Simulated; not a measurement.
How far is PAW off for YbP?

```xyz
2
Lattice="0.0000 2.9001 2.9001 2.9001 0.0000 2.9001 2.9001 2.9001 0.0000" Properties=species:S:1:pos:R:3 pbc="T T T"
Yb    2.9001    2.9001    2.9001
P     0.0000    0.0000    0.0000
```

Atom numbers follow the list: Yb1, P2.

The cell is the one relaxed in the Materials Project (mp-2390), not relaxed further here; entries there can be hypothetical.

Semilocal functionals without a Hubbard term describe localised f shells poorly; where the shell is localised, the real material differs.

No spin–orbit coupling, which matters for the heavy atoms here.

All numbers are computed: DFT, PBEsol, PAW with the program's default frozen-core files, scalar-relativistic; DFT, PBEsol, all-electron PAW with datasets made for the crystal, scalar-relativistic; DFT, PBEsol, all-electron LAPW, scalar-relativistic.

For PAW: a Γ-centred 12×12×12 k mesh, Fermi–Dirac smearing of 0.03 eV, cutoff 420 eV, no spin polarisation; the PAW files were made with PBE, and the program remakes their frozen cores for this functional. The crystal-made all-electron datasets (AE datasets) take a cutoff of 280 eV at this cell. LAPW targets a basis error of 0.5 meV/atom. The runs share mesh, smearing and spin set-up. Plane-wave (PAW) pressures include the program's estimate of the Pulay term.

Stress and pressure are positive in compression.

Levels count from the Fermi level.

```
                      quantity     PAW  AE datasets    LAPW
                pressure (GPa)   -8.18        -8.17   -8.17
highest filled level at L (eV)  -0.267       -0.270  -0.270
  lowest empty level at L (eV)   4.583        4.584   4.584
highest filled level at X (eV)  -0.257       -0.261  -0.261
  lowest empty level at X (eV)   0.304        0.304   0.304
highest filled level at Γ (eV)  -0.293       -0.295  -0.295
  lowest empty level at Γ (eV)   1.248        1.248   1.248
```

Run times: 3 timed runs behind this (inputs of 2 atoms) took 13 to 41 s of wall time each, on one thread (processor not recorded). The program was a development build.
